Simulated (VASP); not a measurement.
SrB6:

```xyz
7
Lattice="4.1900 0.0000 0.0000 0.0000 4.1900 0.0000 0.0000 0.0000 4.1900" Properties=species:S:1:pos:R:3 pbc="T T T"
Sr    0.0000    0.0000    0.0000
B     2.0950    3.3227    2.0950
B     2.0950    0.8673    2.0950
B     3.3227    2.0950    2.0950
B     0.8673    2.0950    2.0950
B     2.0950    2.0950    3.3227
B     2.0950    2.0950    0.8673
```

| Quantity | Value |
| --- | --- |
| Program | VASP 6.6.1 |
| Task | relaxation of cell and atoms |
| Functional | PBEsol |
| Potentials or basis | VASP PAW PBE potentials, release 64 (Sr_sv, B) |
| Cutoff | 600 eV |
| k mesh | 6 × 6 × 6 |
| Occupations | gaussian, width 0.02 eV |
| Spin | no spin polarisation |

At the start: pressure -0.1 GPa; volume 10.51 Å³/atom.

Task: Where does the relaxation end?

Result: Over 8 steps the energy falls by 8.0 meV/atom and the volume is 10.40 Å³/atom (-1.1 %); space group Pm-3m (No. 221, to 0.05 Å).

The path:
```tsv
step	energy change (eV)	largest force (eV/Å)	pressure (GPa)	volume (Å³)
1	0.0000	0.9650	-0.09	73.56
2	0.0953	1.6239	-2.84	73.50
3	-0.0525	0.0238	-1.52	73.54
4	-0.0525	0.0040	-1.55	73.54
5	-0.0559	0.0301	0.37	72.59
6	-0.0562	0.0242	-0.03	72.79
7	-0.0561	0.0380	0.06	72.77
8	-0.0562	0.0003	0.00	72.78
```

Final structure:
```xyz
7
Lattice="4.1752 0.0000 0.0000 0.0000 4.1752 0.0000 0.0000 0.0000 4.1752" Properties=species:S:1:pos:R:3 pbc="T T T"
Sr    0.0000    4.1752    0.0000
B     2.0876    3.3291    2.0876
B     2.0876    0.8460    2.0876
B     3.3291    2.0876    2.0876
B     0.8460    2.0876    2.0876
B     2.0876    2.0876    3.3291
B     2.0876    2.0876    0.8460
```

Caveat: the PAW data sets were made with another functional, which shifts forces and pressure a little.

Timing: the PBEsol cell relaxation behind this (7 atoms in its input) took 98 s of wall time on 4 MPI ranks of Intel Xeon Platinum 8259CL (Skylake/Cascade Lake). Command: `mpirun -np 4 vasp_std > vasp.out`. The host was shared with other jobs.
